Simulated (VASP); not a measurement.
Runs of VASP 6.6.1 on TiNCl. It takes space group Pmmn (No. 59, orthorhombic). Conventional cell: a = 3.257 Å, b = 3.939 Å, c = 7.789 Å, α = 90.00°, β = 90.00°, γ = 90.00°. Ti (site symmetry mm2) is surrounded by 4 N at 2.00 to 2.01 Å. N (site symmetry mm2) is surrounded by 4 Ti at 2.00 to 2.01 Å. Cl (site symmetry mm2) is surrounded by 2 Ti at 2.45 Å. 

```tsv
task	level	potentials or basis	k mesh	further INCAR settings	gap on the mesh (eV)	pressure (GPa)	largest force (eV/Å)
band structure	PBEsol	VASP PAW PBE potentials, release 64 (Ti_sv, N, Cl)	8 × 8 × 4	ALGO = Fast; EDIFF = 1e-06	0.54	-2.1	0.22
band structure	r2SCAN	VASP PAW PBE potentials, release 64 (Ti_sv, N, Cl)	8 × 8 × 4	ALGO = Normal; EDIFF = 1e-06	0.91	0.4	0.08
band structure	LDA	VASP PAW LDA potentials, release 64 (Ti_sv, N, Cl)	8 × 8 × 4	ALGO = Fast; EDIFF = 1e-06	(a)	(b)	0.36
band structure	PBEsol	VASP PAW PBE potentials, release 64 (Ti_sv, N, Cl)	6 × 4 × 2	ALGO = Fast; EDIFF = 1e-06	0.54	-2.0	0.22
optical spectrum	PBEsol	VASP PAW PBE potentials, release 64 (Ti_sv, N, Cl)	8 × 8 × 4	ALGO = Fast; EDIFF = 1e-06; NBANDS = 56	0.54	-2.0	0.22
```

Alike in all rows: no spin polarisation; cell as given; cutoff (eV) 520; smearing gaussian 0.03 eV.

Question: Estimate the missing entries.

Answer: (a) 0.50; (b) -5.2.

Caveats: the PAW data sets were made with another functional, which shifts forces and pressure a little (some runs); spectra need much finer meshes, so this one isn't converged (some runs); independent-particle spectra lack excitons (some runs).

A k mesh can miss the band edges.

Timing: 5 timed runs behind this (inputs of 6 atoms) took 2 to 25 min of wall time each (median 9.2 min), on 2 MPI ranks of AMD EPYC 7R13 (Zen 3). For example: PBEsol band structure (2 runs), 2 to 9.2 min each; LDA band structure, 9.5 min; r2SCAN band structure, 25 min. Launch command: `mpirun -np 2 vasp_std > vasp.out`. The times give a sense of scale, and aren't a controlled comparison. The hosts were shared with other jobs, which can slow a run.
